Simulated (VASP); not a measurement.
# ZrS (Fm-3m) in VASP: a series of runs, part 2 of 2

VASP 6.6.1.

### Step 5. Single point, BLYP+D4, collinear spin, typed start

Contents of INCAR:

```
AGGAC = 1.0
AGGAX = 1.0
ALDAC = 0.0
ALDAX = 1.0
ALGO = Normal
EDIFF = 1E-7
ENCUT = 520
GGA = B5
ISIF = 2
ISMEAR = 0
ISPIN = 2
IVDW = 13
LASPH = True
LCHARG = False
LMAXMIX = 4
LORBIT = 11
LREAL = False
LWAVE = False
MAGMOM = 0.5 0
NBANDS = 20
NELM = 150
PREC = Accurate
SIGMA = 0.05
VDW_A1 = 0.44488865
VDW_A2 = 4.0933009
VDW_S6 = 1.0
VDW_S8 = 2.34076671
```

Contents of KPOINTS:

```
k-points
0
Gamma
  9 9 9
```

Contents of POSCAR:

```
ZrS
1.0
    0.0000000000      2.6250000000      2.6250000000
    2.6250000000      0.0000000000      2.6250000000
    2.6250000000      2.6250000000      0.0000000000
Zr S
1 1
Direct
    0.0000000000      0.0000000000      0.0000000000
    0.5000000000      0.5000000000      0.5000000000
```

Potentials or basis: VASP PAW PBE potentials, release 64 (Zr_sv, S).

Started as:

```
$ cat potpaw_PBE.64/Zr_sv/POTCAR potpaw_PBE.64/S/POTCAR > POTCAR
$ mpirun -np 1 vasp_std > vasp.out
```

OUTCAR:

```text
EDIFF = 1E-7
   ENCUT = 520
   GGA = B5
   ISIF = 2
   ISMEAR = 0
   ISPIN = 2
   IVDW = 13
   LASPH = True
   LORBIT = 11
   LREAL = False
   NELM = 150
   PREC = Accurate

 ion  position               nearest neighbor table
   1  0.000  0.000  0.000-   2 2.62   2 2.62   2 2.62   2 2.62   2 2.62   2 2.62
   2  0.500  0.500  0.500-   1 2.62   1 2.62   1 2.62   1 2.62   1 2.62   1 2.62

  LATTYP: Found a face centered cubic cell.
 ALAT       =     5.2500000000

  Lattice vectors:

 A1 = (   0.0000000000,   2.6250000000,   2.6250000000)
 A2 = (   2.6250000000,   0.0000000000,   2.6250000000)
 A3 = (   2.6250000000,   2.6250000000,   0.0000000000)

Analysis of symmetry for initial positions (statically):
=====================================================================
 Subroutine PRICEL returns:
 Original cell was already a primitive cell.

 Routine SETGRP: Setting up the symmetry group for a
 face centered cubic supercell.

 Subroutine GETGRP returns: Found 48 space group operations
 (whereof 48 operations were pure point group operations)
 out of a pool of 48 trial point group operations.

The static configuration has the point symmetry O_h .

Analysis of symmetry for dynamics (positions and initial velocities):
=====================================================================
 Subroutine PRICEL returns:
 Original cell was already a primitive cell.

 Routine SETGRP: Setting up the symmetry group for a
 face centered cubic supercell.

 Subroutine GETGRP returns: Found 48 space group operations
 (whereof 48 operations were pure point group operations)
 out of a pool of 48 trial point group operations.

The dynamic configuration has the point symmetry O_h .

Analysis of structural, dynamic, and magnetic symmetry:
=====================================================================
[... 154 lines left out ...]
  ext. energy  EPLUGINS =         0.00000000
  ---------------------------------------------------
  free energy    TOTEN  =       -13.59847125 eV

  energy without entropy =      -13.59624013  energy(sigma->0) =      -13.59735569

 E-fermi :  11.2145     XC(G=0): -10.6606

 val. band max:       11.1376758046   @ k =   0.4444   0.1111   0.0000
 cond. band min:      11.2363190833   @ k =  -0.4444   0.2222   0.1111
 fundamental gap:      0.0986432787
 Fermi energy:        11.2145351298

 spin component 1

 k-point     1 :       0.0000    0.0000    0.0000
  band No.  band energies     occupation
      1     -38.7460      1.00000
      2     -16.8019      1.00000
      3     -16.8019      1.00000
      4     -16.8019      1.00000
      5      -4.6248      1.00000
      6       7.6171      1.00000
[... 541 lines left out ...]
     19      25.2738      0.00000
     20      25.2738      0.00000

 [... further k-points ...]

 spin component 2

 k-point     1 :       0.0000    0.0000    0.0000
  band No.  band energies     occupation
      1     -38.7460      1.00000
      2     -16.8020      1.00000
      3     -16.8020      1.00000
      4     -16.8020      1.00000
      5      -4.6248      1.00000
      6       7.6171      1.00000
[... 541 lines left out ...]
     19      25.2738      0.00000
     20      25.2738      0.00000

 [... further k-points ...]

------------------------ aborting loop because EDIFF is reached ----------------------------------------

  DFT-D4 for vdW energy calculation

  Edisp (eV):   -1.23350

  FORCE on cell =-STRESS in cart. coord.  units (eV):
  Direction    XX          YY          ZZ          XY          YZ          ZX
  --------------------------------------------------------------------------------------
  -------------------------------------------------------------------------------------
  Total      -0.10861    -0.10861    -0.10861     0.00000    -0.00000     0.00000
  in kB      -4.81008    -4.81008    -4.81008     0.00000    -0.00000     0.00000
  external pressure =       -4.81 kB  Pullay stress =        0.00 kB

 VOLUME and BASIS-vectors are now :
 -----------------------------------------------------------------------------
  energy-cutoff  :      520.00
  volume of cell :       36.18
      direct lattice vectors                 reciprocal lattice vectors
     0.000000000  2.625000000  2.625000000    -0.190476190  0.190476190  0.190476190
     2.625000000  0.000000000  2.625000000     0.190476190 -0.190476190  0.190476190
     2.625000000  2.625000000  0.000000000     0.190476190  0.190476190 -0.190476190

 POSITION                                       TOTAL-FORCE (eV/Angst)
 -----------------------------------------------------------------------------------
      0.00000      0.00000      0.00000         0.000000      0.000000      0.000000
      2.62500      2.62500      2.62500         0.000000      0.000000     -0.000000
 -----------------------------------------------------------------------------------
    total drift:                                0.000000      0.000000      0.000000

  FREE ENERGIE OF THE ION-ELECTRON SYSTEM (eV)
  ---------------------------------------------------
  free  energy   TOTEN  =       -14.8319665446 eV

  energy  without entropy=      -14.8297354254  energy(sigma->0) =      -14.83085099

 total charge

# of ion       s       p       d       tot
------------------------------------------
    1        2.122   5.961   1.753   9.836
    2        1.322   2.499   0.000   3.821
--------------------------------------------------
tot          3.444   8.461   1.753  13.657

 magnetization (x)

# of ion       s       p       d       tot
------------------------------------------
    1        0.000   0.000  -0.000  -0.000
    2       -0.000  -0.000   0.000  -0.000
--------------------------------------------------
tot         -0.000   0.000  -0.000  -0.000
```

stdout:

```text
POSCAR found type information on POSCAR ZrS
 POSCAR found :  2 types and       2 ions
 scaLAPACK will be used
 -----------------------------------------------------------------------------
|                                                                             |
|                                                                             |
|     You enforced a specific xc type in the INCAR file but a different       |
|     I HOPE YOU KNOW WHAT YOU ARE DOING!                                     |
|                                                                             |
 -----------------------------------------------------------------------------

 LDA part: xc-table for (Slater(with rela. corr.)+VWN5), standard interpolation
 POSCAR, INCAR and KPOINTS ok, starting setup
 FFT: planning ... GRIDC
 FFT: planning ... GRID_SOFT
 FFT: planning ... GRID
 WAVECAR not read
 entering main loop
```

Wall time 66 s (1 thread of Intel Xeon Platinum 8488C (Sapphire Rapids), shared host); peak memory 0.19 GiB.

What came out:

```
Free energy                                           : -14.8320 eV
Pressure                                              : -0.5 GPa
Band gap on the k mesh                                : none (metal or under the smearing width)
Net moment                                            : 0.00 μB per cell
Valence electrons inside the program's atomic spheres : Zr 9.84; S 3.82
Dispersion energy per atom                            : -0.617 eV
```

Caveat: the PAW data sets were made with another functional, which shifts forces and pressure a little; pairwise dispersion overbinds metals, which lowers pressure and volume.
